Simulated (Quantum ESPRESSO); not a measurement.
## AlPt in Quantum ESPRESSO: convergence with SCF threshold

AlPt:

```
CELL_PARAMETERS angstrom
3.09155 0.00000 0.00000
0.00000 3.09155 0.00000
0.00000 0.00000 3.09155
ATOMIC_POSITIONS crystal
Pt 0.47659 0.53168 0.47823
Al 0.98694 0.99570 0.02596
```

The cell comes from a database or a generator and needn't be the stable form of this composition.

The cell isn't the ideal one: atoms moved at random, drawn with an rms of 0.15 Å.

| Property | Result |
| --- | --- |
| Program | Quantum ESPRESSO 7.5 |
| Task | single point |
| Functional | PBE |
| Potentials or basis | SPMS 1.0 PBE |
| Cutoff | 952 eV |
| Density cutoff | 3810 eV |
| k mesh | 8 × 8 × 8 |
| Occupations | fermi-dirac, width 0.05 eV |
| Spin | no spin polarisation |

These are the settings of the first run; the series varies SCF threshold, with any setting tied to it.

Hardware: 1 thread of Arm Neoverse V1, with other jobs on the host.

Question: The values tried are 0.001 Ry, 0.0001 Ry, 1e-05 Ry, 1e-06 Ry, 1e-07 Ry, 1e-08 Ry, 1e-10 Ry, 1e-12 Ry, loosest first. From which on does the largest force stay within 0.005 eV/Å of the tightest run that finished?

Answer: From 1e-07 Ry on.

```
SCF threshold  energy less the tightest run, at zero smearing (meV/atom)  pressure (GPa)  largest force (eV/Å)  SCF cycles  CPU time (s)  peak memory (GiB)
     0.001 Ry                                                       0.13           -0.17                 0.876           4            52               0.18
    0.0001 Ry                                                       0.13           -0.17                 0.876           4            52               0.18
     1e-05 Ry                                                       0.00            1.65                 0.807           5            60               0.18
     1e-06 Ry                                                       0.00            1.88                 0.798           6            68               0.18
     1e-07 Ry                                                       0.00            1.81                 0.805           7            76               0.18
     1e-08 Ry                                                       0.00            1.78                 0.804           8            85               0.18
     1e-10 Ry                                                       0.00            1.78                 0.804           9            95               0.18
     1e-12 Ry                                                       0.00            1.78                 0.804          11           110               0.18
```

Against the tightest run, the energy stays within 1 meV/atom from 0.001 Ry on; the pressure stays within 0.1 GPa from 1e-07 Ry on. The tightest run that finished is the yardstick and may itself not be fully converged.

The run has no spin-orbit coupling, so splittings on Pt are missing.
